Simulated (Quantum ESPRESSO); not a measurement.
## LaBi under changes of volume

One of the cells (35.368 Å³/atom); the others are scaled copies at fixed shape and fractional positions:

```
Bi La
1.0
     0.00000    3.28250    3.28250
     3.28250    0.00000    3.28250
     3.28250    3.28250    0.00000
Bi La
1 1
Direct
  0.50000 0.50000 0.50000
  0.00000 0.00000 0.00000
```

| Property | Result |
| --- | --- |
| Program | Quantum ESPRESSO 7.5 |
| Functional | PBEsol |
| Potentials or basis | PseudoDojo 0.4.1 SR PBEsol standard |
| Cutoff | 1497 eV |
| Density cutoff | 5987 eV |
| k mesh | 7 × 7 × 7 |
| Occupations | fermi-dirac, width 0.05 eV |
| Spin | no spin polarisation |

```tsv
volume (Å³/atom)	energy over the lowest point (meV/atom)	pressure (GPa)
33.246	?	?
33.954	8.15	2.1
34.661	1.50	0.9
35.368	0.00	-0.2
36.076	3.13	-1.2
36.783	10.41	-2.1
37.490	21.40	-2.9
```

Task: What does the run at 33.246 Å³/atom give?

Result: Energy over the lowest point 20.53 meV/atom; pressure 3.5 GPa.

Worked out: A Birch-Murnaghan fit of order 3 (a polynomial in V^(-2/3)) to the other rows has its minimum at 35.23 Å³/atom with B0 = V·E''(V) = 53 GPa and B' = 4.4. It gives 20.58 meV/atom at 33.246 Å³/atom, against the run's 20.53, and -dE/dV = 3.5 GPa, against 3.5.

Energies are extrapolated to zero smearing.

Time and hardware: 7 timed runs behind this (PBEsol single point; inputs of 2 atoms) took 15 to 17 s of wall time each (median 16 s), on 2 MPI ranks of AMD EPYC 9R45 (Zen 5). Launch command: `OMP_NUM_THREADS=1 mpirun -n 2 pw.x -nk 2 -in pw.in > pw.out`. The hosts were shared with other jobs, which can slow a run.
